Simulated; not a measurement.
This script for a band structure of Ti2C, space group R-3m with the program, Python API holds a mistake.

Script `bands.py`:
```python
'''Bands of Ti2C along a path through the zone.'''

import dft as az
import matplotlib.pyplot as plt
import numpy as np

ti2c = (
    az.Lattice.of((1.5407, 0.88952, 4.81377), (-1.5407, 0.88952, 4.81377), (0.0, -1.77905, 4.81377))
    .atom('Ti', (0.2455, 0.2455, 0.2455))
    .atom('Ti', (0.7545, 0.7545, 0.7545))
    .atom('C', (0.5, 0.5, 0.5))
)

# the path, as fractions of this cell reciprocal vectors
path = [
    ('G', (0.0, 0.0, 0.0)),
    ('T', (0.5, 0.5, 0.5)),
    ('H_2', (0.81057, 0.18943, 0.5)),
]
calc = (
    ti2c.calculation()
    .kpoints(10)
    .occupations('fermi_dirac', width=0.05)
    .functional(az.Functional.PBE)
    .basis(-500)
    .band_structure([point for _, point in path], intervals=6)
)
result = calc.run()
summary = result.report

energy = summary['free_energy_ev']
print('Ti2C: {:.6f} eV = {:.6f} Ry = {:.6f} Ha'.format(energy, energy / 13.605693, energy / 27.211386))
print('Fermi level {:.4f} eV, {} k-points, {} symmetry operations'.format(summary['fermi_energy_ev'], summary['n_kpoints'], summary['n_symmetry_ops']))

bands = result.band_structure()
fermi = bands.fermi_energy_ev
reciprocal = 2 * np.pi * np.linalg.inv(result.lattice.cell_ang).T
steps = np.linalg.norm(np.diff(bands.kpoints_frac @ reciprocal, axis=0), axis=1)
distance = np.concatenate([[0], np.cumsum(steps)])
fig, ax = plt.subplots(figsize=(5, 4))
for channel, colour in zip(bands.channels, ('C0', 'C3')):
    ax.plot(distance, channel.eigenvalues_ev - fermi, colour, lw=1)
ax.set_xticks(distance[::6], [label for label, _ in path])
ax.set(ylim=(-4, 4), ylabel='E - E_F (eV)', xlim=(0, distance[-1]))
ax.grid(axis='x')
fig.savefig('bands.png', dpi=100)
first = bands.channels[0].eigenvalues_ev - fermi
near = np.argsort(np.abs(first.mean(axis=0)))[:4]
for band in sorted(near):
    print(f'band {band + 1}: {first[:, band].min():.3f} to {first[:, band].max():.3f} eV')
```

```console
$ python bands.py
Traceback (most recent call last):
  File "bands.py", line 28, in <module>
    result = calc.run()
  ...
dft.RefusalError: invalid value for `basis.ecutwfc`: must be finite and > 0; got -500 eV
$ echo $?
1
```
(Library frames cut from the traceback.)

What is wrong, and how is it mended?

The fault: the cutoff is negative. Mended:

The script, `bands.py`:
```python
'''Bands of Ti2C along a path through the zone.'''

import dft as az
import matplotlib.pyplot as plt
import numpy as np

ti2c = (
    az.Lattice.of((1.5407, 0.88952, 4.81377), (-1.5407, 0.88952, 4.81377), (0.0, -1.77905, 4.81377))
    .atom('Ti', (0.2455, 0.2455, 0.2455))
    .atom('Ti', (0.7545, 0.7545, 0.7545))
    .atom('C', (0.5, 0.5, 0.5))
)

# the path, as fractions of this cell reciprocal vectors
path = [
    ('G', (0.0, 0.0, 0.0)),
    ('T', (0.5, 0.5, 0.5)),
    ('H_2', (0.81057, 0.18943, 0.5)),
]
calc = (
    ti2c.calculation()
    .kpoints(10)
    .occupations('fermi_dirac', width=0.05)
    .functional(az.Functional.PBE)
    .basis(19 * az.Ha)
    .band_structure([point for _, point in path], intervals=6)
)
result = calc.run()
summary = result.report

energy = summary['free_energy_ev']
print('Ti2C: {:.6f} eV = {:.6f} Ry = {:.6f} Ha'.format(energy, energy / 13.605693, energy / 27.211386))
print('Fermi level {:.4f} eV, {} k-points, {} symmetry operations'.format(summary['fermi_energy_ev'], summary['n_kpoints'], summary['n_symmetry_ops']))

bands = result.band_structure()
fermi = bands.fermi_energy_ev
reciprocal = 2 * np.pi * np.linalg.inv(result.lattice.cell_ang).T
steps = np.linalg.norm(np.diff(bands.kpoints_frac @ reciprocal, axis=0), axis=1)
distance = np.concatenate([[0], np.cumsum(steps)])
fig, ax = plt.subplots(figsize=(5, 4))
for channel, colour in zip(bands.channels, ('C0', 'C3')):
    ax.plot(distance, channel.eigenvalues_ev - fermi, colour, lw=1)
ax.set_xticks(distance[::6], [label for label, _ in path])
ax.set(ylim=(-4, 4), ylabel='E - E_F (eV)', xlim=(0, distance[-1]))
ax.grid(axis='x')
fig.savefig('bands.png', dpi=100)
first = bands.channels[0].eigenvalues_ev - fermi
near = np.argsort(np.abs(first.mean(axis=0)))[:4]
for band in sorted(near):
    print(f'band {band + 1}: {first[:, band].min():.3f} to {first[:, band].max():.3f} eV')
```

The mended script runs so:

```console
$ python bands.py
Ti2C: -5252.242707 eV = -386.032722 Ry = -193.016361 Ha
Fermi level 13.3019 eV, 116 k-points, 12 symmetry operations
band 13: -2.062 to -0.802 eV
band 14: -0.559 to 0.641 eV
band 15: -0.286 to 0.851 eV
band 16: 0.668 to 1.494 eV
```

Notes:
- Total energies depend on the potentials; only differences at equal settings carry meaning. A total without «per atom» is that of the cell as typed.
- The computed bands are complete only to about 1.7 eV above the Fermi level.
- For a metal this k-point mesh is coarse: on a finer one energies can move by several to tens of meV an atom and pressures by half a GPa or more, differences at one mesh by less.
- The zero of the levels is a convention of the potentials, so an absolute Fermi energy is no work function.
- This cell is a computed structure, which may not be the phase found in nature.
- Gaps and levels are Kohn-Sham values on a finite set of k-points.
- Cost: roughly 8 core-seconds.

(Lines on the test bed's own set-up are left out of the output.)
